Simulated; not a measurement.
Crystal: HfS2.

```
Hf S
1.0
     3.63966    0.00000    0.00000
    -1.81983    3.15204    0.00000
     0.00000    0.00000    6.05556
Hf S
1 2
Direct
  0.00000 0.00000 0.00000
  0.33333 0.66667 0.23605
  0.66667 0.33333 0.76395
```

The cell is a database's computed one.

- Program: an electronic-structure code
- Task: relaxation of cell and atoms
- Functional: LDA
- Potentials or basis: built-in PAW
- Cutoff: 420 eV (not typed: the program's choice for these potentials)
- k mesh: 8 × 8 × 5
- Occupations: fermi-dirac, width 0.05 eV
- Spin: no spin polarisation

At the start: volume 23.16 Å³/atom.

Problem. How do energy, volume and symmetry change on relaxing?

Solution. It ends after 7 steps and the volume is 20.76 Å³/atom (-10.3 %); space group P-3m1 (No. 164, to 0.05 Å).

The path:
```
step  energy change (eV)  largest force (eV/Å)  volume (Å³)
   1              0.0000                0.2122        69.47
   2             -0.0306                0.0445        61.46
   3             -0.0640                0.0258        63.40
   4             -0.0659                0.0609        62.96
   5             -0.0673                0.0102        62.01
   6             -0.0675                0.0003        62.29
   7             -0.0666                0.0002        62.29
```

Final structure:
```yaml
crystal:
  lattice:
    - [3.55751, 0.00000, 0.00000]
    - [-1.77876, 3.08090, 0.00000]
    - [0.00000, 0.00000, 5.68291]
  atoms:
    - { symbol: Hf, position: [0.00000, 0.00000, 0.00000] }
    - { symbol: S, position: [0.33333, 0.66667, 0.25432] }
    - { symbol: S, position: [0.66667, 0.33333, 0.74568] }
```

Caveat: the plane-wave basis is chosen anew once the cell has moved, so the energies of steps on either side of that aren't comparable; the PAW data sets come from PBE, with cores solved anew for the run's functional, which leaves a small shift of forces and pressure.

The LDA cell relaxation behind this (3 atoms in its input) needed 24 s on 2 threads of Intel Xeon at 2.5 GHz (Skylake/Cascade Lake), with a peak memory of 0.4 GiB. Launch command: `dft run input.yaml --threads 2 --pin off --max-ram 5632MiB --backend cpu --events-out ev --progress --plain --runs-dir out`. The host was shared, so the time is rough. The program was a development build.
